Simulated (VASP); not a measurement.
**B2W: equation of state with PBE**

The system is B2W.

```
W B
1.0
     3.02000    0.00000    0.00000
    -1.51000    2.61540    0.00000
     0.00000    0.00000    3.05000
W B
1 2
Cartesian
  0.0000 0.0000 0.0000
  1.5100 0.8718 1.5250
  0.0000 1.7436 1.5250
```

```yaml
Program: VASP 6.6.1
Task: equation of state
Functional: PBE
Potentials_or_basis: VASP PAW PBE potentials, release 64 (W_sv, B)
Cutoff: 520 eV
k_mesh: 10 × 10 × 9
Occupations: fermi-dirac, width 0.05 eV
Spin: no spin polarisation
Further_INCAR_settings: ALGO = Normal; EDIFF = 1e-07; NBANDS = 17
```

```json
{"Equilibrium volume": "8.84 Å³/atom (rough: see the caveat)", "Bulk modulus at fixed shape and positions": "331 GPa (rough)"}
```

Energy against volume, from the lowest point:
```tsv
volume (Å³/atom)	energy (meV/atom)
7.548	240.56
7.709	174.62
7.870	120.34
8.030	76.65
8.191	42.59
8.351	17.30
8.512	0.00
```

All runs of the series together: 3.3 min on 1 thread of AMD EPYC 7R13 Processor (Zen 3) (shared host).

Caveat: the minimum lies near or beyond the end of the volumes run; the cell was scaled at fixed shape and fractional positions, which overstates the stiffness of a crystal with free parameters, most of all of layers and chains. Spin-orbit coupling is left out, which matters for the levels of W.
